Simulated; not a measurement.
# AlGaP₂: a line through an energy map, part 2 of 2

Aim: follow the energy of AlGaP₂ (P-4m2, No. 115; 4 atoms in the cell) along one coordinate, shift of P3 along [0 0 1], with the other held at volume per atom at fixed shape = 21.25 Å³.

DFT PBEsol, scalar-relativistic, plane waves, PAW. Earlier steps stand in the parts before.

## Step 7: The run at (0.000 Å, 21.25 Å³)

Input file input.yaml:

```yaml
crystal:
  lattice:
    - [3.9182785412, 0.0, 0.0]
    - [0.0, 3.9182785412, 0.0]
    - [0.0, 0.0, 5.5358898163]
  atoms:
    - { symbol: Al, position: [0.5, 0.5, 0.5] }
    - { symbol: Ga, position: [0.0, 0.0, 0.0] }
    - { symbol: P, position: [0.0, 0.5, 0.2497167089] }
    - { symbol: P, position: [0.5, 0.0, 0.7502832911] }
basis:
  ecutwfc: 420
kpoints:
  mp_grid: { grid: [8, 8, 6] }
hamiltonian:
  xc: pbesol
  pseudopotentials: { kind: paw, paw: { folder: soft_1 } }
scf:
  occupations: { method: gaussian, width: 0.05 }
output:
  forces: true
  stress: true
  eigenvalues: true
```

Run with:

```
> dft run input.yaml --threads 1 --pin off --max-ram 2048MiB --backend cpu --events-out ev --progress --plain --runs-dir out
```

Standard output (excerpt; [...] marks lines left out):

```text
Warning: <dir> the record states the generating functional pbe (its physics header spells it `PBE`), which answers neither for hamiltonian.xc's functional nor for the pbesol family's — results may be inconsistent (PPs are generated against a specific XC)
[...]
Warning: RAYON_NUM_THREADS=1 ignored (pool sized by the plan → 1); use --threads N
[...]
Pseudopotentials: kind: paw
Pseudopotential: Al, paw, valence charge 3, recommended cutoff 420 eV (normal), <dir>
Pseudopotential: Ga, paw, valence charge 13, recommended cutoff 420 eV (normal), <dir>
Pseudopotential: P, paw, valence charge 5, recommended cutoff 420 eV (normal), <dir>
Functional definition: PBEsol
[...]
Crystal: 4 atoms, lattice volume = 84.992 Å³
Basis set: ecut = 420 eV, 1675 PW (Γ), exchange–correlation on 54×54×80 points (8 copies of the dense FFT grid, shifted against one another)
Bands: 17, of which v1, the nominal top of the filled ones, is band 13 counted from 1 (12 counted from 0)
Symmetry: 8 space group operations
[...]
SCF iter   1: F=—  HF=-5750.171421 eV  |F-HF|=—  |Δ(HF+E_count)|=         —  Δρ=4.39e-2  dr2=1.52e0  ethr=3.10e-3  ⟨swp⟩=7.2  Hψ=6494  notcnv=0
[...]
SCF iter   8: F=-5749.737461 eV  HF=-5749.737461 eV  |F-HF|=1.77e-8  |Δ(HF+E_count)|=   3.13e-7  Δρ=7.26e-6  dr2=2.94e-8  ethr=3.85e-10  ⟨swp⟩=7.3  Hψ=5493  notcnv=0
[...]
SCF converged after 8 iterations
Free energy (F): -5749.737461 eV
[...]
E sigma→0 (E₀):  -5749.737461 eV
Fermi energy:    6.239674 eV
[...]
--- Forces (eV/Å), atoms counted from 1 ---
  atom   1  Al    -0.00000000     0.00000000     0.00000000
  atom   2  Ga    -0.00000000     0.00000000     0.00000000
  atom   3  P      0.00000000     0.00000000     0.01606437
  atom   4  P      0.00000000     0.00000000    -0.01606437
[...]
--- Stress (GPa, compression-positive) ---
       -3.552794       0.000000      -0.000000
        0.000000      -3.552794       0.000000
       -0.000000       0.000000      -3.546027
  P = ⅓ Tr σ = -3.5505 GPa (-35.505 kbar)
--- Band table (eV; the first three rows and the last of 60) ---
  k-point 0: bands = ["-8.8673", "-8.7916", "-8.7916", "-8.7490", "-8.7221", "-6.2557", "-3.7443", "-0.4022", "3.1831", "3.1831", "5.4385", "5.4754", "5.4754", "7.0926", "7.1372", "7.9888", "9.6087"]
[...]
```

Wall time 11 s (1 thread of Arm Neoverse V1, shared host); peak memory 0.38 GiB.

Energy on the map's scale: 11 meV/atom.

## Step 8: Point (0.167 Å, 21.25 Å³)

input.yaml, as its differences from that of step 7:

```diff
@@ -8,4 +8,4 @@
     - { symbol: Ga, position: [0.0, 0.0, 0.0] }
-    - { symbol: P, position: [0.0, 0.5, 0.2497167089] }
-    - { symbol: P, position: [0.5, 0.0, 0.7502832911] }
+    - { symbol: P, position: [0.0, 0.5, 0.2802903909] }
+    - { symbol: P, position: [0.5, 0.0, 0.7197096091] }
 basis:
```

Run with:

```
> dft run input.yaml --threads 1 --pin off --max-ram 2048MiB --backend cpu --events-out ev --progress --plain --runs-dir out
```

Standard output (excerpt; [...] marks lines left out):

```text
[...]
SCF converged after 8 iterations
Free energy (F): -5749.383838 eV
[...]
E sigma→0 (E₀):  -5749.383838 eV
Fermi energy:    5.900840 eV
[...]
--- Forces (eV/Å), atoms counted from 1 ---
  atom   1  Al    -0.00000000     0.00000000     0.00000000
  atom   2  Ga    -0.00000000     0.00000000     0.00000000
  atom   3  P      0.00000000     0.00000000    -2.06904250
  atom   4  P      0.00000000     0.00000000     2.06904250
[...]
--- Stress (GPa, compression-positive) ---
       -1.261206       0.000000      -0.000000
        0.000000      -1.261206       0.000000
       -0.000000       0.000000      -3.972262
  P = ⅓ Tr σ = -2.1649 GPa (-21.649 kbar)
--- Band table (eV; the first three rows and the last of 60) ---
  k-point 0: bands = ["-8.8353", "-8.7711", "-8.7711", "-8.7396", "-8.7387", "-6.2677", "-3.7583", "-0.4532", "3.0442", "3.0442", "4.9979", "5.5026", "5.5026", "7.0421", "7.4964", "7.9563", "9.6130"]
[...]
```

It took 12 s on 1 thread of Arm Neoverse V1, shared host; peak memory 0.38 GiB.

On the map this point reads 99 meV/atom.

## Step 9: Point (0.250 Å, 21.25 Å³)

input.yaml, as its differences from that of step 8:

```diff
@@ -8,4 +8,4 @@
     - { symbol: Ga, position: [0.0, 0.0, 0.0] }
-    - { symbol: P, position: [0.0, 0.5, 0.2802903909] }
-    - { symbol: P, position: [0.5, 0.0, 0.7197096091] }
+    - { symbol: P, position: [0.0, 0.5, 0.2955680616] }
+    - { symbol: P, position: [0.5, 0.0, 0.7044319384] }
 basis:
```

Run with:

```
> dft run input.yaml --threads 1 --pin off --max-ram 2048MiB --backend cpu --events-out ev --progress --plain --runs-dir out
```

Standard output (excerpt; [...] marks lines left out):

```text
Warning: <dir> the record states the generating functional pbe (its physics header spells it `PBE`), which answers neither for hamiltonian.xc's functional nor for the pbesol family's — results may be inconsistent (PPs are generated against a specific XC)
[...]
Warning: RAYON_NUM_THREADS=1 ignored (pool sized by the plan → 1); use --threads N
[...]
Pseudopotentials: kind: paw
Pseudopotential: Al, paw, valence charge 3, recommended cutoff 420 eV (normal), <dir>
Pseudopotential: Ga, paw, valence charge 13, recommended cutoff 420 eV (normal), <dir>
Pseudopotential: P, paw, valence charge 5, recommended cutoff 420 eV (normal), <dir>
Functional definition: PBEsol
[...]
Crystal: 4 atoms, lattice volume = 84.992 Å³
Basis set: ecut = 420 eV, 1675 PW (Γ), exchange–correlation on 54×54×80 points (8 copies of the dense FFT grid, shifted against one another)
Bands: 17, of which v1, the nominal top of the filled ones, is band 13 counted from 1 (12 counted from 0)
Symmetry: 8 space group operations
[...]
SCF iter   1: F=—  HF=-5749.485665 eV  |F-HF|=—  |Δ(HF+E_count)|=         —  Δρ=4.58e-2  dr2=1.78e0  ethr=3.10e-3  ⟨swp⟩=7.2  Hψ=6539  notcnv=0
[...]
SCF iter   8: F=-5748.953863 eV  HF=-5748.953863 eV  |F-HF|=1.05e-8  |Δ(HF+E_count)|=   2.68e-7  Δρ=6.16e-6  dr2=2.58e-8  ethr=3.85e-10  ⟨swp⟩=7.2  Hψ=5341  notcnv=0
[...]
SCF converged after 8 iterations
Free energy (F): -5748.953863 eV
[...]
E sigma→0 (E₀):  -5748.953863 eV
Fermi energy:    5.742248 eV
[...]
--- Forces (eV/Å), atoms counted from 1 ---
  atom   1  Al    -0.00000000     0.00000000     0.00000000
  atom   2  Ga    -0.00000000     0.00000000     0.00000000
  atom   3  P      0.00000000     0.00000000    -2.99773239
  atom   4  P      0.00000000     0.00000000     2.99773239
[...]
--- Stress (GPa, compression-positive) ---
        1.172816       0.000000      -0.000000
        0.000000       1.172816       0.000000
       -0.000000       0.000000      -4.296421
  P = ⅓ Tr σ = -0.6503 GPa (-6.503 kbar)
--- Band table (eV; the first three rows and the last of 60) ---
  k-point 0: bands = ["-8.8484", "-8.7847", "-8.7847", "-8.7706", "-8.7574", "-6.3324", "-3.7227", "-0.4340", "2.8920", "2.8920", "4.7205", "5.5736", "5.5736", "6.9588", "7.7708", "7.9144", "9.6373"]
[...]
```

Wall time 11 s (1 thread of Arm Neoverse V1, shared host); peak memory 0.38 GiB.

On the map this point reads 207 meV/atom.

## Step 10: Results

What follows sums up all 2 parts.

```
shift of P3 along [0 0 1], its symmetry partners moved as symmetry demands (measured in the relaxed cell) (Å)  step  energy (meV/atom)  slope (meV/atom per Å)  pressure (GPa)  band gap on the k-mesh (eV)  largest force on an atom (eV/Å)
                                                                                                       −0.250     3                220                   −1648           −1.28                         1.32                             3.25
                                                                                                       −0.167     5                105                   −1116           −2.62                         1.48                             2.20
                                                                                                       −0.083     6                 35                    −563           −3.38                         1.49                             1.11
                                                                                                        0.000     7                 11                      −8           −3.55                         1.53                             0.02
                                                                                                        0.083     –                 33                     535           −3.14                         1.22                             1.05
                                                                                                        0.167     8                 99                    1050           −2.17                         0.79                             2.07
                                                                                                        0.250     9                207                    1522           −0.65                         0.33                             3.00
```

Energies count from the relaxed crystal. Rows without a step come from runs not printed here or follow by symmetry. Slopes come from the forces (and the stress, where the cell changes), not from differences of energies.

| run | outcome |
| --- | --- |
| step 4, run with chi_scale 0.3, accuracy medium, ecutwfc left out (against step 3) | 0.0 meV/atom |

**Reading.** Along the line the energy is lowest at 0.000 Å, 11 meV/atom from the zero. A fit to energies and slopes at the lowest point and its two neighbours puts the minimum at 0.0012 Å, with a curvature of about 6600 meV/atom per Å². The highest point computed, at −0.250 Å, lies 209 meV/atom above the lowest. This is one cut through a surface in two coordinates; the map's lowest point lies off it.

These are semilocal Kohn-Sham gaps, which aren't the measured quantity. Such gaps usually fall short of the measured ones.
